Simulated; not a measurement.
**Al3BC3: Coordination and ²⁷Al quadrupole coupling**

Cell: a Materials Project structure (computed, not necessarily an observed phase), its atoms then relaxed with PBE in this cell.

Space group P6_3/mmc (No. 194); a = 3.4275, c = 15.8877 Å, γ = 120.00°.

| site | Wyckoff | site symmetry | x | y | z |
| --- | --- | --- | --- | --- | --- |
| Al1 | 2b | -6m2 | 0.0000 | 0.0000 | 0.2500 |
| Al3 | 4f | 3m. | 0.3333 | 0.6667 | 0.1221 |
| B | 2a | -3m. | 0.0000 | 0.0000 | 0.0000 |
| C9 | 2c | -6m2 | 0.3333 | 0.6667 | 0.2500 |
| C11 | 4e | 3m. | 0.0000 | 0.0000 | 0.0908 |

One atom of each set is listed.

All values are calculated (DFT, PBE, plane waves and PAW, scalar-relativistic, 420 eV cutoff, Γ-centred 9×9×2 k-points, Fermi–Dirac smearing 0.02 eV), not measured.

Q(²⁷Al) = 146.6 mb.

**Question.** Rank these Al sites by |C_Q|, smallest first.
A. Al3: 4 C at 2.03–2.04 Å
B. Al1: 3 C at 1.98 Å; also 2 C at 2.53 Å

**Answer.** A (2.34 MHz, η = 0.00), B (26.5 MHz, η = 0.00).

An axis of threefold or higher order runs through Al3 and Al1, so V_zz lies along it and η is zero. Like point charges on the first shell alone (each adding as 1/d³) would give the same order.

Run time: the run behind this (14 atoms in its input) took 18 s (wall time) on one thread of Arm Neoverse V2. Launch command: `dft run input.yaml --threads 1 --pin off --max-ram 2560MiB --backend cpu --events-out ev --progress --plain --runs-dir out`. The host was shared, so the time is rough. The program was a development build.
